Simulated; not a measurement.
TaRu: a sublattice moved along a line

All numbers below come from DFT PBEsol, scalar-relativistic, plane waves, PAW. Cutoff 420 eV, Γ-centred 20×20×18 k-points, Gaussian smearing of 0.15 eV. Spin–orbit coupling is left out, which can shift energies with elements as heavy as these. No spin polarisation. Energies are free energies at this smearing, counted from the undisturbed cell; pressure is positive in compression.

The undisturbed cell (relaxed at this level; with this scan's settings it stands at 0.1 GPa; it needn't be the usual structure):

```
CELL_PARAMETERS angstrom
3.02346 0.00000 0.00000
0.00000 3.02346 0.00000
0.00000 0.00000 3.38723
ATOMIC_POSITIONS crystal
Ta 0.50000 0.50000 0.50000
Ru 0.00000 0.00000 0.00000
```

Every Ta atom is moved by x along the Cartesian unit vector (0.000, 0.000, 1.000); the cell and all other atoms stay fixed. The cell is metallic on the mesh throughout.

| x (Å) | ΔE (meV/cell) | force along x on the moved atoms (eV/Å) | pressure (GPa) |
| --- | --- | --- | --- |
| -0.2000 | 120.1 | 1.33 | 3.6 |
| -0.1000 | 26.8 | 0.56 | 1.0 |
| 0.0000 | 0.0 | 0.00 | 0.1 |
| 0.1500 | 63.9 | -0.93 | 2.1 |

Time and hardware: 4 of the runs behind this (PBEsol single point; inputs of 2 atoms) took 6 to 78 s of wall time each, on 1 to 2 threads of Intel Xeon 6975P-C (Granite Rapids) or Intel Xeon at 2.5 GHz (Skylake/Cascade Lake). The hosts were shared, and the program was a development build.
